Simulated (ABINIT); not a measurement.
# AlPt3 (Pm-3m) in ABINIT: a series of runs, part 2 of 2

ABINIT 10.8.3 (patched build).

## (3) Equation of state, PBEsol

run.abi reads:

```
# Datasets: one volume each
ndtset 7
getwfk -1
scalecart1 3*0.9795861087
scalecart2 3*0.9864848297
scalecart3 3*0.9932883884
scalecart4 3*1.0000000000
scalecart5 3*1.0066227096
scalecart6 3*1.0131594038
scalecart7 3*1.0196128224

# Pseudopotentials
pp_dirpath "./"
pseudos "Pt.GGA_PBE-JTH.xml, Al.GGA_PBE-JTH.xml"

# Structure
acell 3*1.0 Angstrom
rprim
     3.8899317400     0.0000000000     0.0000000000
     0.0000000000     3.8899317400     0.0000000000
     0.0000000000     0.0000000000     3.8899317400
ntypat 2
znucl 78 13
natom 4
typat 1 1 1 2
xred
     0.5000000000     0.0000000000     0.5000000000
     0.5000000000     0.5000000000     0.0000000000
     0.0000000000     0.5000000000     0.5000000000
     0.0000000000     0.0000000000     0.0000000000

# Plane-wave basis
ecut 16.0
pawecutdg 32.0
pawxcdev 0

# k points
kptopt 1
ngkpt 7 7 7
nshiftk 1
shiftk 0.0 0.0 0.0

# Exchange and correlation
ixc -116133

# Bands and occupations
nband 21
occopt 3
tsmear 0.05 eV

# SCF cycle
nstep 100
tolvrs 1.0e-9

# Output
iomode 3
prtwf 1
prtden 0
prteig 0
prtebands 0
enunit 2
```

Potentials or basis: JTH PAW PBE v2.0.

Command:

```sh
$ abinit run.abi > log 2>&1
```

run.abo:

```text
.Version 10.8.3 of ABINIT
 DATASET    1 : space group Pm -3 m (#221); Bravais cP (primitive cubic)
================================================================================
 Values of the parameters that define the memory need for DATASET  1.
     intxc =       0    ionmov =       0      iscf =      17    lmnmax =      18
     lnmax =       6     mgfft =      27  mpssoang =       3    mqgrid =    3001
     natom =       4  nloc_mem =       2    nspden =       1   nspinor =       1
    nsppol =       1      nsym =      48    n1xccc =       1    ntypat =       2
    occopt =       3   xclevel =       2
       mpw =        1153          nfft =       19683          nkpt =          20
 PAW method is used; the additional fine FFT grid is defined by:
   mgfftf=        40    nfftf =     64000
================================================================================
================================================================================
[... 71 lines left out ...]
 DATASET    7 : space group Pm -3 m (#221); Bravais cP (primitive cubic)
================================================================================
 Values of the parameters that define the memory need for DATASET  7.
     intxc =       0    ionmov =       0      iscf =      17    lmnmax =      18
     lnmax =       6     mgfft =      30  mpssoang =       3    mqgrid =    3001
     natom =       4  nloc_mem =       2    nspden =       1   nspinor =       1
    nsppol =       1      nsym =      48    n1xccc =       1    ntypat =       2
    occopt =       3   xclevel =       2
       mpw =        1301          nfft =       27000          nkpt =          20
 PAW method is used; the additional fine FFT grid is defined by:
   mgfftf=        40    nfftf =     64000
================================================================================
================================================================================

--------------------------------------------------------------------------------
------------- Echo of variables that govern the present computation ------------
--------------------------------------------------------------------------------
 -outvars: echo values of preprocessed input variables --------
            acell      1.8897261259E+00  1.8897261259E+00  1.8897261259E+00 Bohr
              amu      1.95080000E+02  2.69815390E+01
             ecut      1.60000000E+01 Hartree
           enunit           2
           getwfk          -1
              ixc     -116133
           jdtset        1    2    3    4    5    6    7
         kptrlatt        7    0    0      0    7    0      0    0    7
          kptrlen1     5.04059153E+01
          kptrlen2     5.07608983E+01
          kptrlen3     5.11109845E+01
          kptrlen4     5.14563395E+01
          kptrlen5     5.17971199E+01
          kptrlen6     5.21334742E+01
          kptrlen7     5.24655435E+01
            natom           4
            nband          21
           ndtset           7
            ngfft1         27      27      27
            ngfft2         30      30      30
            ngfft3         30      30      30
            ngfft4         30      30      30
            ngfft5         30      30      30
            ngfft6         30      30      30
            ngfft7         30      30      30
          ngfftdg          40      40      40
             nkpt          20
            nstep         100
             nsym          48
           ntypat           2
           occopt           3
        pawecutdg      3.20000000E+01 Hartree
         pawxcdev           0
           prtden           0
[... 43 lines left out ...]
                       0.0000000000E+00  0.0000000000E+00  0.0000000000E+00
           xangst5     1.9578468141E+00  0.0000000000E+00  1.9578468141E+00
[... 24 lines left out ...]
                       3.6754528185E+00  3.6754528185E+00  0.0000000000E+00
                       0.0000000000E+00  3.6754528185E+00  3.6754528185E+00
                       0.0000000000E+00  0.0000000000E+00  0.0000000000E+00
            xcart5     3.6997942752E+00  0.0000000000E+00  3.6997942752E+00
                       3.6997942752E+00  3.6997942752E+00  0.0000000000E+00
                       0.0000000000E+00  3.6997942752E+00  3.6997942752E+00
                       0.0000000000E+00  0.0000000000E+00  0.0000000000E+00
            xcart6     3.7238195863E+00  0.0000000000E+00  3.7238195863E+00
                       3.7238195863E+00  3.7238195863E+00  0.0000000000E+00
                       0.0000000000E+00  3.7238195863E+00  3.7238195863E+00
                       0.0000000000E+00  0.0000000000E+00  0.0000000000E+00
            xcart7     3.7475388219E+00  0.0000000000E+00  3.7475388219E+00
                       3.7475388219E+00  3.7475388219E+00  0.0000000000E+00
                       0.0000000000E+00  3.7475388219E+00  3.7475388219E+00
                       0.0000000000E+00  0.0000000000E+00  0.0000000000E+00
             xred      5.0000000000E-01  0.0000000000E+00  5.0000000000E-01
                       5.0000000000E-01  5.0000000000E-01  0.0000000000E+00
                       0.0000000000E+00  5.0000000000E-01  5.0000000000E-01
                       0.0000000000E+00  0.0000000000E+00  0.0000000000E+00
            znucl       78.00000   13.00000

================================================================================

 chkinp: Checking input parameters for consistency, jdtset=   1.

 chkinp: Checking input parameters for consistency, jdtset=   2.
[... 36 lines left out ...]
 getcut: wavevector=  0.0000  0.0000  0.0000  ngfft=  40  40  40
         ecut(hartree)=     32.000   => boxcut(ratio)=   2.18141

--- Pseudopotential description ------------------------------------------------
- pspini: atom type   1  psp file is ./Pt.GGA_PBE-JTH.xml
 Pseudopotential format is: paw10
 basis_size (lnmax)=  6 (lmn_size= 18), orbitals=   0   0   1   1   2   2
 Spheres core radius: rc_sph= 2.51621648
 Shapefunction is SIN type: shapef(r)=[sin(pi*r/rshp)/(pi*r/rshp)]**2
 Radius for shape functions =  2.25451594
 Compensation charge density is not taken into account in XC energy/potential

- pspini: atom type   2  psp file is ./Al.GGA_PBE-JTH.xml
 Pseudopotential format is: paw10
 basis_size (lnmax)=  4 (lmn_size=  8), orbitals=   0   0   1   1
 Spheres core radius: rc_sph= 1.90363307
 Shapefunction is SIN type: shapef(r)=[sin(pi*r/rshp)/(pi*r/rshp)]**2
 Radius for shape functions =  1.60786206
 Compensation charge density is not taken into account in XC energy/potential

   3.03685583E+03                                ecore*ucvol(ha*bohr**3)
--------------------------------------------------------------------------------

[... 1488 lines left out ...]
-Cartesian components of stress tensor (GPa)         [Pressure= -1.4179E+01 GPa]
- sigma(1 1)=  1.41787488E+01  sigma(3 2)=  0.00000000E+00
- sigma(2 2)=  1.41787488E+01  sigma(3 1)=  0.00000000E+00
- sigma(3 3)=  1.41787488E+01  sigma(2 1)=  0.00000000E+00

== END DATASET(S) ==============================================================
================================================================================

 -outvars: echo values of variables after computation  --------
            acell      1.8897261259E+00  1.8897261259E+00  1.8897261259E+00 Bohr
           etotal1    -8.3409203589E+01
           etotal2    -8.3412585821E+01
           etotal3    -8.3414265503E+01
           etotal4    -8.3414444761E+01
           etotal5    -8.3413293805E+01
           etotal6    -8.3410980365E+01
           etotal7    -8.3407643270E+01
            fcart1    -0.0000000000E+00 -0.0000000000E+00 -0.0000000000E+00
                      -0.0000000000E+00 -0.0000000000E+00 -0.0000000000E+00
                      -0.0000000000E+00 -0.0000000000E+00 -0.0000000000E+00
                      -0.0000000000E+00 -0.0000000000E+00 -0.0000000000E+00
            fcart2    -0.0000000000E+00 -0.0000000000E+00 -0.0000000000E+00
                      -0.0000000000E+00 -0.0000000000E+00 -0.0000000000E+00
                      -0.0000000000E+00 -0.0000000000E+00 -0.0000000000E+00
                      -0.0000000000E+00 -0.0000000000E+00 -0.0000000000E+00
            fcart3    -0.0000000000E+00 -0.0000000000E+00 -0.0000000000E+00
                      -0.0000000000E+00 -0.0000000000E+00 -0.0000000000E+00
[... 66 lines left out ...]
                       1.9449658700E+00  1.9449658700E+00  0.0000000000E+00
                       0.0000000000E+00  1.9449658700E+00  1.9449658700E+00
                       0.0000000000E+00  0.0000000000E+00  0.0000000000E+00
           xangst5     1.9578468141E+00  0.0000000000E+00  1.9578468141E+00
                       1.9578468141E+00  1.9578468141E+00  0.0000000000E+00
                       0.0000000000E+00  1.9578468141E+00  1.9578468141E+00
                       0.0000000000E+00  0.0000000000E+00  0.0000000000E+00
           xangst6     1.9705604613E+00  0.0000000000E+00  1.9705604613E+00
                       1.9705604613E+00  1.9705604613E+00  0.0000000000E+00
                       0.0000000000E+00  1.9705604613E+00  1.9705604613E+00
                       0.0000000000E+00  0.0000000000E+00  0.0000000000E+00
           xangst7     1.9831121402E+00  0.0000000000E+00  1.9831121402E+00
                       1.9831121402E+00  1.9831121402E+00  0.0000000000E+00
                       0.0000000000E+00  1.9831121402E+00  1.9831121402E+00
                       0.0000000000E+00  0.0000000000E+00  0.0000000000E+00
             xred      5.0000000000E-01  0.0000000000E+00  5.0000000000E-01
                       5.0000000000E-01  5.0000000000E-01  0.0000000000E+00
                       0.0000000000E+00  5.0000000000E-01  5.0000000000E-01
                       0.0000000000E+00  0.0000000000E+00  0.0000000000E+00
 Calculation completed.
```

Hardware: 1 thread of Intel Xeon Platinum 8488C (Sapphire Rapids), shared host.

What came out:

- Equilibrium volume: 14.60 Å³/atom
- Bulk modulus: 255 GPa
- Pressure derivative of the bulk modulus: 5.3

Energy against volume, from the lowest point:
| volume (Å³/atom) | energy (meV/atom) |
| --- | --- |
| 13.832 | 35.65 |
| 14.127 | 12.65 |
| 14.421 | 1.22 |
| 14.715 | 0.00 |
| 15.009 | 7.83 |
| 15.304 | 23.57 |
| 15.598 | 46.27 |

Caveat: pressures at fixed basis lie under the slope of the energies; the PAW data sets were made with another functional, which shifts forces and pressure a little. Spin-orbit coupling is left out, which matters for the levels of Pt.

## (4) For comparison

An earlier run on the cell as given: functional PBE; potentials or basis JTH PAW PBE v2.0; cutoff 435 eV; k mesh 7 × 7 × 7; occupations fermi-dirac, width 0.05 eV; no spin polarisation.

* Pressure: 5.7 GPa
* Band gap on the k mesh: none (metal or under the smearing width)
* Valence electrons inside the program's atomic spheres: Pt 8.72; Al 0.71

## (5) Summary

```csv
task,level,potentials or basis,V0 of scaled cells (Å³/atom),B0 (GPa)
equation of state,LDA,JTH PAW LDA v2.0,14.28,271
equation of state,PBEsol,JTH PAW PBE v2.0,14.60,255
single point,PBE,JTH PAW PBE v2.0,-,-
```

Alike in all rows: no spin polarisation; cell as given; k mesh 7 × 7 × 7; cutoff (eV) 435; smearing fermi-dirac 0.05 eV.

Caveats: pressures at fixed basis lie under the slope of the energies (some runs); the PAW data sets were made with another functional, which shifts forces and pressure a little (some runs).

Absolute energies hang on the potentials; compare differences alone.
